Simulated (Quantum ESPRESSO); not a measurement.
Here is a Quantum ESPRESSO 7.5 calculation.

The input pw.in:

```
&CONTROL
  calculation = 'scf'
  prefix = 'pwscf'
  outdir = './tmp'
  pseudo_dir = './pseudo'
  tprnfor = .true.
  tstress = .true.
  disk_io = 'low'
/
&SYSTEM
  ibrav = 0
  celldm(1) = 8
  nat = 4
  ntyp = 2
  ecutwfc = 92
  nbnd = 34
  occupations = 'smearing'
  smearing = 'fd'
  degauss = 0.00367493
/
&ELECTRONS
  conv_thr = 8d-10
  electron_maxstep = 120
  mixing_beta = 0.5
/
ATOMIC_SPECIES
Cu    63.5460 Cu.upf
O     15.9990 O.upf
CELL_PARAMETERS alat
  0.5538432947630  -0.4047320927417   0.0000000000000
  0.5538432947630   0.4047320927417   0.0000000000000
 -0.2032765058352   0.0000000000000   1.1951186408959
ATOMIC_POSITIONS crystal
Cu     0.4968000000    0.0032000000    0.5000000000
Cu     0.0032000000    0.4968000000    0.0000000000
O      0.4056000000    0.5714000000    0.7537000000
O      0.5714000000    0.4056000000    0.2537000000
K_POINTS automatic
10 10 5 0 0 0
```

The input bands.in:

```
&CONTROL
  calculation = 'bands'
  prefix = 'pwscf'
  outdir = './tmp'
  pseudo_dir = './pseudo'
  disk_io = 'low'
  verbosity = 'high'
/
&SYSTEM
  ibrav = 0
  celldm(1) = 8
  nat = 4
  ntyp = 2
  ecutwfc = 92
  nbnd = 34
  occupations = 'smearing'
  smearing = 'fd'
  degauss = 0.00367493
/
&ELECTRONS
  conv_thr = 1d-08
  electron_maxstep = 120
  mixing_beta = 0.5
  diago_full_acc = .true.
  startingwfc = 'random'
/
ATOMIC_SPECIES
Cu    63.5460 Cu.upf
O     15.9990 O.upf
CELL_PARAMETERS alat
  0.5538432947630  -0.4047320927417   0.0000000000000
  0.5538432947630   0.4047320927417   0.0000000000000
 -0.2032765058352   0.0000000000000   1.1951186408959
ATOMIC_POSITIONS crystal
Cu     0.4968000000    0.0032000000    0.5000000000
Cu     0.0032000000    0.4968000000    0.0000000000
O      0.4056000000    0.5714000000    0.7537000000
O      0.5714000000    0.4056000000    0.2537000000
K_POINTS crystal
60
 0.0000000000  0.0000000000  0.0000000000 1
-0.0625000000 -0.0625000000  0.0000000000 1
-0.1250000000 -0.1250000000  0.0000000000 1
-0.1875000000 -0.1875000000  0.0000000000 1
-0.2500000000 -0.2500000000  0.0000000000 1
-0.3125000000 -0.3125000000  0.0000000000 1
-0.3750000000 -0.3750000000  0.0000000000 1
-0.4375000000 -0.4375000000  0.0000000000 1
-0.5000000000 -0.5000000000  0.0000000000 1
-0.5124731437 -0.5124731437  0.1628207747 1
-0.5249462874 -0.5249462874  0.3256415493 1
-0.5000000000 -0.5000000000  0.5000000000 1
-0.5668390452 -0.4331609548  0.5000000000 1
-0.6336780905 -0.3663219095  0.5000000000 1
-0.3663219095  0.3663219095  0.5000000000 1
-0.3205316708  0.3205316708  0.5000000000 1
-0.2747414321  0.2747414321  0.5000000000 1
-0.2289511934  0.2289511934  0.5000000000 1
-0.1831609548  0.1831609548  0.5000000000 1
-0.1373707161  0.1373707161  0.5000000000 1
-0.0915804774  0.0915804774  0.5000000000 1
-0.0457902387  0.0457902387  0.5000000000 1
 0.0000000000  0.0000000000  0.5000000000 1
-0.0593817141 -0.0593817141  0.5217948063 1
-0.1187634282 -0.1187634282  0.5435896127 1
-0.1781451422 -0.1781451422  0.5653844190 1
-0.2375268563 -0.2375268563  0.5871792253 1
-0.2969085704 -0.2969085704  0.6089740317 1
-0.3562902845 -0.3562902845  0.6307688380 1
-0.4156719985 -0.4156719985  0.6525636443 1
-0.4750537126 -0.4750537126  0.6743584507 1
-0.5000000000 -0.5000000000  0.0000000000 1
-0.5563157068 -0.4436842932  0.0000000000 1
-0.6126314136 -0.3873685864  0.0000000000 1
-0.3873685864  0.3873685864  0.0000000000 1
-0.3443276323  0.3443276323  0.0000000000 1
-0.3012866783  0.3012866783  0.0000000000 1
-0.2582457243  0.2582457243  0.0000000000 1
-0.2152047702  0.2152047702  0.0000000000 1
-0.1721638162  0.1721638162  0.0000000000 1
-0.1291228621  0.1291228621  0.0000000000 1
-0.0860819081  0.0860819081  0.0000000000 1
-0.0430409540  0.0430409540  0.0000000000 1
 0.0000000000  0.0000000000  0.0000000000 1
-0.0714285714  0.0000000000  0.0000000000 1
-0.1428571429  0.0000000000  0.0000000000 1
-0.2142857143  0.0000000000  0.0000000000 1
-0.2857142857  0.0000000000  0.0000000000 1
-0.3571428571  0.0000000000  0.0000000000 1
-0.4285714286  0.0000000000  0.0000000000 1
-0.5000000000  0.0000000000  0.0000000000 1
-0.5000000000  0.0000000000  0.5000000000 1
-0.4375000000  0.0000000000  0.4375000000 1
-0.3750000000  0.0000000000  0.3750000000 1
-0.3125000000  0.0000000000  0.3125000000 1
-0.2500000000  0.0000000000  0.2500000000 1
-0.1875000000  0.0000000000  0.1875000000 1
-0.1250000000  0.0000000000  0.1250000000 1
-0.0625000000  0.0000000000  0.0625000000 1
 0.0000000000  0.0000000000  0.0000000000 1
```

Potentials or basis: unnamed-code NC SR PBE.

Launch:

```bash
$ OMP_NUM_THREADS=1 pw.x -in pw.in > pw.out
$ OMP_NUM_THREADS=1 pw.x -in bands.in > bands.out
```

Task: Estimate the band gap on the k mesh.

Result: None (metal or under the smearing width).

Task: Estimate the pressure.

Result: 5.7 GPa.

Task: Estimate the largest force.

Result: 0.766 eV/Å.

Forces on the atoms (eV/Å):
```
Cu  -0.635 -0.351  0.246
Cu  -0.635  0.351  0.246
O    0.635 -0.298 -0.246
O    0.635  0.298 -0.246
```

Caveat: the run has no spin polarisation; semilocal functionals often make such compounds metallic where correlation or magnetic order opens a gap, which also shifts bond lengths. With open d or f shells a metallic result of PBE can be an artefact of self-interaction; +U or a hybrid may open a gap.

Run time: the PBE band structure behind this (4 atoms in its input) took 7.3 min on one thread of Arm Neoverse V1. The host was shared with other jobs, which can slow a run.
